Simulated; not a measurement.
## ZrOs: moving Os off its site

ZrOs, Pm-3m, a = 3.263 Å (as given, not relaxed at this level: -3.2 GPa). The structure is a COD entry; whether it is the stable form wasn't checked. The program: PBEsol, PAW, 420 eV, Γ-centred 14×14×14 mesh on 2 atoms, Gaussian smearing 0.15 eV; no spin polarisation.

```yaml
crystal:
  lattice:
    - [3.26300, 0.00000, 0.00000]
    - [0.00000, 3.26300, 0.00000]
    - [0.00000, 0.00000, 3.26300]
  atoms:
    - { symbol: Zr, position: [0.50000, 0.50000, 0.50000] }
    - { symbol: Os, position: [0.00000, 0.00000, 0.00000] }
```

Atom 2 (Os) moves by x along the unit vector (-0.577, -0.577, -0.577), with its periodic images; all else is held. y is the free energy of the cell over the start, F the force along the path summed over the moved atoms. Symmetry makes y even in x.

| x (Å) | y (meV) | F (eV/Å) |
| --- | --- | --- |
| -0.5000 | ? | ? |
| -0.2500 | 236.3 | 1.97 |
| 0.0000 | 0.0 | 0.00 |
| 0.0625 | 14.1 | -0.45 |
| 0.1250 | 57.1 | -0.92 |
| 0.1875 | 130.4 | -1.43 |
| 0.3125 | 376.9 | -2.54 |
| 0.3750 | 555.9 | -3.21 |
| 0.4375 | 783.1 | -4.10 |

Task: Fit y = c2 x² + c4 x⁴ to the energies of the other rows, give the force constant, and predict energy and force of the missing row.

Result: Least squares on the rows shown. y = 3615.0 x² + 2472.7 x⁴. The force constant is 2 c2 = 7.23 eV/Å², for the cell as given, at -3.2 GPa (for all images moving together, not for a lone atom). With two atoms in a cubic cell this is the optical mode at Γ (in a metal it hangs on mesh and smearing): ω = 521.5 √(2 c2/μ) = 179 cm⁻¹ for μ = 61.66 u. The force −dy/dx at the missing row is 4.85 eV/Å (computed 5.19). At x = -0.5000 the fit asked for gives 1058.3 meV. The run gave 1072.5 meV, so the fit is 14.2 meV too low, 1.3 % of the span of the series, against an rms of 0.6 meV on the fitted rows. The row lies outside the fitted range. With a term in x⁶ added, a fit to the same known rows predicts 1065.2 meV, which recovers part of the miss; the known rows don't hold the rest.

Spin–orbit coupling is left out, which can shift energies with elements as heavy as these.

Run times: 9 of the runs behind this (PBEsol single point; inputs of 2 atoms) needed 5.6 to 25 s of wall time each (median 16 s), on one thread of Arm Neoverse V1. Launch command: `dft run input.yaml --threads 1 --pin off --max-ram 2560MiB --backend cpu --events-out ev --progress --plain --runs-dir out`. The hosts were shared, and the program was a development build.
